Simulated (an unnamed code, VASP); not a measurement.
## One calculation of TiSe, two programs

File INCAR:

```
SYSTEM = TiSe
ALGO = Normal
EDIFF = 1E-7
ENCUT = 520
GGA = PE
ISIF = 2
ISMEAR = -1
LASPH = .TRUE.
LCHARG = .TRUE.
LELF = .TRUE.
LREAL = .FALSE.
LVHAR = .TRUE.
LWAVE = .FALSE.
NBANDS = 26
NELM = 100
PREC = Accurate
SIGMA = 0.05
```

Contents of KPOINTS:

```
k-points
0
G
  7 7 5
  0 0 0
```

Contents of POSCAR:

```
TiSe
1.0
    4.1783570000      0.0000000000      0.0000000000
    0.0000000000      4.1783570000      0.0000000000
    0.0000000000      0.0000000000      5.9844230000
Se Ti
2 2
Direct
    0.0000000000      0.5000000000      0.7605560000
    0.5000000000      0.0000000000      0.2394440000
    0.0000000000      0.0000000000      0.0000000000
    0.5000000000      0.5000000000      0.0000000000
```

input.yaml

```yaml
crystal:
  lattice:
    - [4.178357, 0.0, 0.0]
    - [0.0, 4.178357, 0.0]
    - [0.0, 0.0, 5.984423]
  atoms:
    - { symbol: Se, position: [0.0, 0.5, 0.760556] }
    - { symbol: Se, position: [0.5, 0.0, 0.239444] }
    - { symbol: Ti, position: [0.0, 0.0, 0.0] }
    - { symbol: Ti, position: [0.5, 0.5, 0.0] }
hamiltonian:
  xc: pbe
  pseudopotentials: { kind: paw }
kpoints:
  mp_grid: { grid: [7, 7, 5] }
scf:
  occupations: { method: fermi_dirac, width: 0.05 }
output:
  forces: true
  stress: true
  eigenvalues: true
```

The cell comes from a database or a generator and needn't be the stable form of this composition.

Alike in both runs: task single point; functional PBE; k mesh 7 × 7 × 5; occupations fermi-dirac, width 0.05 eV; no spin polarisation.

|  | VASP | unnamed code |
| --- | --- | --- |
| version | VASP 6.6.1 | unnamed code |
| potentials or method | VASP PAW PBE potentials, release 64 (Se, Ti_sv) | unnamed-code PAW |
| plane-wave cutoff (eV) | 520 | 420 |
| valence electrons in the cell | 36 | 56 |

The unnamed code gave:

* gap on the k mesh at the Fermi level (eV): none
* pressure (GPa): -0.1
* largest component of the traceless stress (GPa): 0.17
* rms of the force components (eV/Å): 0.001

What did VASP give for the same quantities?

gap on the k mesh at the Fermi level (eV): none; pressure (GPa): 0.0; largest component of the traceless stress (GPa): 0.16; rms of the force components (eV/Å): 0.008.

Atom by atom the forces differ by 0.008 eV/Å (rms over components). A gap of «none» marks a metal or a gap that the smearing closes. The functional is the same, so the differences come from potentials, cutoffs and numerics. The two sets of potentials don't hold the same shells in valence.

Caveats: this functional lacks dispersion, which binds the layers, so the pressure and a relaxed spacing across them are unreliable.

Time and hardware:

- unnamed code: 6 s of wall time on 2 threads of an Intel Xeon at 2.5 GHz (Skylake/Cascade Lake), started by `dft run input.yaml --threads 2 --pin off --max-ram 5120MiB --backend cpu --events-out ev --progress --plain --runs-dir out`.

Each time is that of a single run on a shared host, so it is rough. A time includes anything else that the run computed. The unnamed code was a development build.
